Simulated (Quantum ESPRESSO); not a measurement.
## TaRu in Quantum ESPRESSO: the effect of strain

TaRu:

```xyz
2
Lattice="1.5880 -2.2479 0.0000 1.5880 2.2479 0.0000 0.0000 0.0000 4.1624" Properties=species:S:1:pos:R:3 pbc="T T T"
Ta    1.5880    0.0000    2.0812
Ru    0.0000    0.0000    0.0000
```

The cell comes from a database or a generator and needn't be the stable form of this composition.

Alike in all runs:

```yaml
Program: Quantum ESPRESSO 7.5
Task: relaxation of the atoms
Functional: PBEsol
Potentials_or_basis: GBRV 1.5 PBEsol
Cutoff: 762 eV
Density_cutoff: 6095 eV
k_mesh: 7 × 7 × 5
Occupations: fermi-dirac, width 0.05 eV
Spin: no spin polarisation
Kind_of_strain: biaxial_xy
Mixing_beta: 0.5
Most_SCF_iterations: 120
SCF_threshold: 4e-10 Ry
Most_ionic_steps: 40
Forc_conv_thr: 0.0004 Ry/bohr
Etot_conv_thr: 1e-05 Ry
```

Each run relaxes the cell or the atoms first.

```tsv
strain	pressure (GPa)
-0.04	12.0
-0.02	?
-0.01	-4.2
0	-8.7
0.01	-12.8
0.02	-16.5
0.04	-22.7
```

Task: What does the run with strain -0.02 give?

Result: Pressure 0.7 GPa.

Worked out: A parabola through the other rows of the pressure, of slope -517 GPa per unit of strain there, gives 0.8 GPa, against the run's 0.7.

Caveats: the relaxation stopped at its first step, so nothing moved.

Timing: 7 timed runs behind this (PBEsol relaxation; inputs of 2 atoms) took 11 to 20 s of wall time each (median 12 s), on 2 MPI ranks of Intel Xeon 6975P-C (Granite Rapids). Launch command: `OMP_NUM_THREADS=1 mpirun -n 2 pw.x -nk 2 -in pw.in > pw.out`. The hosts were shared with other jobs, which can slow a run.
